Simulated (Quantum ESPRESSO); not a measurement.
# TiPbO3 (Pm-3m) in Quantum ESPRESSO: notebook, part 2 of 2

Quantum ESPRESSO 7.5. Earlier steps stand in the parts before.

## 3. Dielectric tensor, PBEsol, spin-orbit coupling, no magnetisation

Input file pw.in:

```
&CONTROL
  calculation = 'scf'
  prefix = 'pwscf'
  outdir = './tmp'
  pseudo_dir = './pseudo'
  tprnfor = .true.
  tstress = .true.
  disk_io = 'low'
/
&SYSTEM
  ibrav = 0
  nat = 5
  ntyp = 3
  ecutwfc = 84
  nbnd = 62
  occupations = 'smearing'
  smearing = 'fd'
  degauss = 0.00367493
  noncolin = .true.
  lspinorb = .true.
/
&ELECTRONS
  conv_thr = 1d-09
  electron_maxstep = 120
  mixing_beta = 0.5
/
ATOMIC_SPECIES
Pb   207.2000 Pb.upf
Ti    47.8670 Ti.upf
O     15.9990 O.upf
CELL_PARAMETERS angstrom
   3.9690490000    0.0000000000    0.0000000000
   0.0000000000    3.9690490000    0.0000000000
   0.0000000000    0.0000000000    3.9690490000
ATOMIC_POSITIONS crystal
Pb     0.0000000000    0.0000000000    0.0000000000
Ti     0.5000000000    0.5000000000    0.5000000000
O      0.0000000000    0.5000000000    0.5000000000
O      0.5000000000    0.5000000000    0.0000000000
O      0.5000000000    0.0000000000    0.5000000000
K_POINTS automatic
6 6 6 1 1 1
```

Input file scf2.in:

```
&CONTROL
  calculation = 'scf'
  prefix = 'pwscf'
  outdir = './tmp'
  pseudo_dir = './pseudo'
  tprnfor = .true.
  tstress = .true.
  disk_io = 'low'
/
&SYSTEM
  ibrav = 0
  nat = 5
  ntyp = 3
  ecutwfc = 84
  nbnd = 62
  occupations = 'fixed'
  noncolin = .true.
  lspinorb = .true.
/
&ELECTRONS
  conv_thr = 1d-13
  electron_maxstep = 120
  mixing_beta = 0.5
  startingpot = 'file'
  startingwfc = 'file'
/
ATOMIC_SPECIES
Pb   207.2000 Pb.upf
Ti    47.8670 Ti.upf
O     15.9990 O.upf
CELL_PARAMETERS angstrom
   3.9690490000    0.0000000000    0.0000000000
   0.0000000000    3.9690490000    0.0000000000
   0.0000000000    0.0000000000    3.9690490000
ATOMIC_POSITIONS crystal
Pb     0.0000000000    0.0000000000    0.0000000000
Ti     0.5000000000    0.5000000000    0.5000000000
O      0.0000000000    0.5000000000    0.5000000000
O      0.5000000000    0.5000000000    0.0000000000
O      0.5000000000    0.0000000000    0.5000000000
K_POINTS automatic
6 6 6 1 1 1
```

Input file ph.in:

```
dielectric of TiPbO3
&INPUTPH
  prefix = 'pwscf'
  outdir = './tmp'
  tr2_ph = 1d-16
  fildyn = 'dyn'
  niter_ph = 60
  alpha_mix(1) = 0.7
  epsil = .true.
  trans = .false.
  zeu = .true.
/
0.0000000000 0.0000000000 0.0000000000
```

Potentials or basis: PseudoDojo 0.4 FR PBEsol standard.

Started as:

```
OMP_NUM_THREADS=1 pw.x -in pw.in > pw.out
OMP_NUM_THREADS=1 pw.x -in scf2.in > scf2.out
OMP_NUM_THREADS=1 ph.x -in ph.in > ph.out
```

pw.out:

```text
This program is part of the open-source Quantum ESPRESSO suite
     for quantum simulation of materials; please cite
         "P. Giannozzi et al., J. Phys.:Condens. Matter 21 395502 (2009);
         "P. Giannozzi et al., J. Phys.:Condens. Matter 29 465901 (2017);
         "P. Giannozzi et al., J. Chem. Phys. 152 154105 (2020);
     in publications or presentations arising from this work. More details at

     Message from routine setup:
     using ibrav=0 with symmetry is DISCOURAGED, use correct ibrav instead

     G-vector sticks info
     --------------------
     sticks:   dense  smooth     PW     G-vecs:    dense   smooth      PW
     Sum        1489    1489    429                43819    43819    6667

     Using Slab Decomposition

     bravais-lattice index     =            0
     lattice parameter (alat)  =       7.5004  a.u.
     unit-cell volume          =     421.9451 (a.u.)^3
     number of atoms/cell      =            5
     number of atomic types    =            3
     number of electrons       =        44.00
     number of Kohn-Sham states=           62
     kinetic-energy cutoff     =      84.0000  Ry
     charge density cutoff     =     336.0000  Ry
     scf convergence threshold =      1.0E-09
     mixing beta               =       0.5000
     number of iterations used =            8  plain     mixing
     Exchange-correlation= PBESOL
                           (   1   4  10   8   0   0   0)
     Non magnetic calculation with spin-orbit

     celldm(1)=   7.500416  celldm(2)=   0.000000  celldm(3)=   0.000000
     celldm(4)=   0.000000  celldm(5)=   0.000000  celldm(6)=   0.000000

     crystal axes: (cart. coord. in units of alat)
               a(1) = (   1.000000   0.000000   0.000000 )
               a(2) = (   0.000000   1.000000   0.000000 )
               a(3) = (   0.000000   0.000000   1.000000 )

     reciprocal axes: (cart. coord. in units 2 pi/alat)
               b(1) = (  1.000000  0.000000  0.000000 )
               b(2) = (  0.000000  1.000000  0.000000 )
               b(3) = (  0.000000  0.000000  1.000000 )

     PseudoPot. # 1 for Pb read from file:
     Pb.upf
     Pseudo is Norm-conserving + core correction, Zval = 14.0
     Generated using ONCVPSP code by D. R. Hamann
     Using radial grid of 1760 points, 10 beta functions with:
                l(1) =   0
                l(2) =   0
                l(3) =   1
                l(4) =   1
                l(5) =   1
                l(6) =   1
                l(7) =   2
                l(8) =   2
                l(9) =   2
               l(10) =   2

     PseudoPot. # 2 for Ti read from file:
     Ti.upf
     Pseudo is Norm-conserving + core correction, Zval = 12.0
     Generated using ONCVPSP code by D. R. Hamann
     Using radial grid of 1586 points, 10 beta functions with:
                l(1) =   0
                l(2) =   0
                l(3) =   1
                l(4) =   1
                l(5) =   1
                l(6) =   1
                l(7) =   2
                l(8) =   2
                l(9) =   2
               l(10) =   2

     PseudoPot. # 3 for O  read from file:
     O.upf
     Pseudo is Norm-conserving + core correction, Zval =  6.0
     Generated using ONCVPSP code by D. R. Hamann
     Using radial grid of  936 points,  8 beta functions with:
                l(1) =   0
                l(2) =   0
                l(3) =   1
                l(4) =   1
                l(5) =   1
                l(6) =   1
                l(7) =   2
                l(8) =   2

     atomic species   valence    mass     pseudopotential
     Pb               14.00   207.20000     Pb( 1.00)
     Ti               12.00    47.86700     Ti( 1.00)
     O                 6.00    15.99900     O ( 1.00)

     48 Sym. Ops., with inversion, found

   Cartesian axes

     site n.     atom                  positions (alat units)
         1        Pb     tau(   1) = (   0.0000000   0.0000000   0.0000000  )
         2        Ti     tau(   2) = (   0.5000000   0.5000000   0.5000000  )
         3        O      tau(   3) = (   0.0000000   0.5000000   0.5000000  )
         4        O      tau(   4) = (   0.5000000   0.5000000   0.0000000  )
         5        O      tau(   5) = (   0.5000000   0.0000000   0.5000000  )

     number of k points=    10  Fermi-Dirac smearing, width (Ry)=  0.0037
                       cart. coord. in units 2pi/alat
        k(    1) = (   0.0833333   0.0833333   0.0833333), wk =   0.0370370
        k(    2) = (   0.0833333   0.0833333   0.2500000), wk =   0.1111111
        k(    3) = (   0.0833333   0.0833333   0.4166667), wk =   0.1111111
        k(    4) = (   0.0833333   0.2500000   0.2500000), wk =   0.1111111
        k(    5) = (   0.0833333   0.2500000   0.4166667), wk =   0.2222222
        k(    6) = (   0.0833333   0.4166667   0.4166667), wk =   0.1111111
        k(    7) = (   0.2500000   0.2500000   0.2500000), wk =   0.0370370
        k(    8) = (   0.2500000   0.2500000   0.4166667), wk =   0.1111111
        k(    9) = (   0.2500000   0.4166667   0.4166667), wk =   0.1111111
        k(   10) = (   0.4166667   0.4166667   0.4166667), wk =   0.0370370

     Dense  grid:    43819 G-vectors     FFT dimensions: (  45,  45,  45)

     Initial potential from superposition of free atoms

     starting charge      43.9962, renormalised to      44.0000
     Starting wfcs are   62 randomized atomic wfcs

     Self-consistent Calculation

     iteration #  1     ecut=    84.00 Ry     beta= 0.50
     Davidson diagonalization with overlap
     ethr =  1.00E-02,  avg # of iterations =  4.6

     total energy              =    -357.32261379 Ry
     estimated scf accuracy    <       1.90917627 Ry

     iteration #  2     ecut=    84.00 Ry     beta= 0.50
     Davidson diagonalization with overlap
     ethr =  4.34E-03,  avg # of iterations =  2.0

     total energy              =    -356.64997293 Ry
     estimated scf accuracy    <       7.87752768 Ry

     iteration #  3     ecut=    84.00 Ry     beta= 0.50
     Davidson diagonalization with overlap
     ethr =  4.34E-03,  avg # of iterations =  2.0
[... 50 lines left out ...]
     total energy              =    -358.10047037 Ry
     estimated scf accuracy    <          9.3E-09 Ry

     iteration # 11     ecut=    84.00 Ry     beta= 0.50
     Davidson diagonalization with overlap
     ethr =  2.11E-11,  avg # of iterations =  2.2

     total energy              =    -358.10047037 Ry
     estimated scf accuracy    <          9.5E-09 Ry

     iteration # 12     ecut=    84.00 Ry     beta= 0.50
     Davidson diagonalization with overlap
     ethr =  2.11E-11,  avg # of iterations =  2.0

     End of self-consistent calculation

          k = 0.0833 0.0833 0.0833 (  5482 PWs)   bands (ev):

   -46.1275 -46.1275 -22.9250 -22.9250 -22.2679 -22.2679 -22.2678 -22.2678
    -7.1492  -7.1492  -6.5437  -6.5437  -6.5165  -6.5165  -5.8995  -5.8995
    -5.8572  -5.8572  -3.7953  -3.7953  -3.7725  -3.7725  -3.7540  -3.7540
     4.2477   4.2477   6.5983   6.5983   6.7661   6.7661   7.0596   7.0596
     8.8032   8.8032   8.8114   8.8114   9.1377   9.1377   9.2528   9.2528
     9.3504   9.3504   9.4021   9.4021  12.3739  12.3739  12.3891  12.3891
    12.4182  12.4182  14.6095  14.6095  14.6110  14.6110  15.5872  15.5872
    17.7827  17.7827  17.9901  17.9901  20.9804  20.9811

          k = 0.0833 0.0833 0.2500 (  5472 PWs)   bands (ev):

   -46.1270 -46.1270 -22.9323 -22.9323 -22.2849 -22.2849 -22.2669 -22.2669
    -6.9418  -6.9418  -6.5168  -6.5168  -6.4561  -6.4561  -5.9250  -5.9250
    -5.8203  -5.8203  -3.8193  -3.8193  -3.7947  -3.7947  -3.7485  -3.7485
     3.7181   3.7181   6.6526   6.6526   6.8438   6.8438   7.1231   7.1231
     8.2454   8.2454   8.3905   8.3905   8.9390   8.9390   9.1385   9.1385
     9.3637   9.3637   9.5524   9.5524  12.3930  12.3930  13.0822  13.0822
    13.1103  13.1103  14.5559  14.5559  14.6090  14.6090  15.6942  15.6942
    16.6780  16.6780  17.6508  17.6508  21.5598  21.5598
[... 69 lines left out ...]
   -46.1250 -46.1250 -22.9603 -22.9603 -22.3168 -22.3168 -22.2986 -22.2986
    -6.6509  -6.6509  -6.5298  -6.5298  -5.9909  -5.9909  -5.7351  -5.7351
    -5.5909  -5.5909  -3.7625  -3.7625  -3.7184  -3.7184  -3.6499  -3.6499
     3.3512   3.3512   5.7881   5.7881   5.9412   5.9412   5.9984   5.9984
     6.3210   6.3210   7.0827   7.0827   7.7974   7.7974   9.5444   9.5444
     9.5654   9.5654  10.0761  10.0761  13.4285  13.4285  13.7386  13.7386
    14.0586  14.0586  15.1434  15.1434  16.4556  16.4556  16.7254  16.7254
    16.9995  16.9995  17.8769  17.8769  22.5408  22.5408

          k = 0.4167 0.4167 0.4167 (  5505 PWs)   bands (ev):

   -46.1245 -46.1245 -22.9671 -22.9671 -22.3157 -22.3157 -22.3156 -22.3156
    -6.6075  -6.6075  -6.6069  -6.6069  -5.9322  -5.9322  -5.5844  -5.5844
    -5.5115  -5.5115  -3.6855  -3.6855  -3.6729  -3.6729  -3.5906  -3.5906
     3.9802   3.9802   5.2299   5.2299   5.4304   5.4304   5.7929   5.7929
     6.2911   6.2911   6.2932   6.2932   6.4509   6.4509  10.0386  10.0386
    10.0541  10.0541  10.0874  10.0874  13.7034  13.7034  14.0195  14.0195
    14.0706  14.0706  15.6809  15.6809  17.1198  17.1198  17.3980  17.3980
    17.8640  17.8640  17.8673  17.8673  22.0154  22.0157

     the Fermi energy is    11.2750 ev

!    total energy              =    -358.10047037 Ry
     estimated scf accuracy    <          1.3E-10 Ry
     smearing contrib. (-TS)   =      -0.00000000 Ry
     internal energy E=F+TS    =    -358.10047037 Ry

     The total energy is F=E-TS. E is the sum of the following terms:
     one-electron contribution =     -77.72892636 Ry
     hartree contribution      =      67.76565396 Ry
     xc contribution           =     -81.29624864 Ry
     ewald contribution        =    -266.84094934 Ry

     convergence has been achieved in  12 iterations

     Forces acting on atoms (cartesian axes, Ry/au):

     atom    1 type  1   force =     0.00000000    0.00000000    0.00000000
     atom    2 type  2   force =     0.00000000    0.00000000    0.00000000
     atom    3 type  3   force =     0.00000000    0.00000000    0.00000000
     atom    4 type  3   force =     0.00000000    0.00000000    0.00000000
     atom    5 type  3   force =     0.00000000    0.00000000    0.00000000

     Total force =     0.000000     Total SCF correction =     0.000000

     Computing stress (Cartesian axis) and pressure

          total   stress  (Ry/bohr**3)                   (kbar)     P=      -67.81
  -0.00046100   0.00000000   0.00000000          -67.81        0.00        0.00
   0.00000000  -0.00046100   0.00000000            0.00      -67.81        0.00
   0.00000000   0.00000000  -0.00046100            0.00        0.00      -67.81

=------------------------------------------------------------------------------=
   JOB DONE.
=------------------------------------------------------------------------------=
```

Run time: 22 min. Hardware: 1 thread of Arm Neoverse V2, shared host; peak memory 0.28 GiB.

What came out:

```yaml
Free_energy: -4872.2051 eV
Pressure: -6.8 GPa
Electronic_dielectric_tensor_diagonal: 8.91
Born_charges_mean_of_the_diagonal: Pb +3.99; Ti +7.21; O -3.73 e
```

Electronic dielectric tensor:
```
8.91 0.00 0.00
0.00 8.91 0.00
0.00 0.00 8.91
```

Born effective charge tensors (e):
atom 1, Pb
```
3.99 0.00 0.00
0.00 3.99 0.00
0.00 0.00 3.99
```
atom 2, Ti
```
7.21 0.00 0.00
0.00 7.21 0.00
0.00 0.00 7.21
```
atom 3, O
```
-5.95  0.00  0.00
 0.00 -2.61  0.00
 0.00  0.00 -2.61
```
atom 4, O
```
-2.61  0.00  0.00
 0.00 -2.61  0.00
 0.00  0.00 -5.95
```
atom 5, O
```
-2.61  0.00  0.00
 0.00 -5.95  0.00
 0.00  0.00 -2.61
```

Caveat: the cell is more than 3 GPa from zero pressure, which shifts response properties.
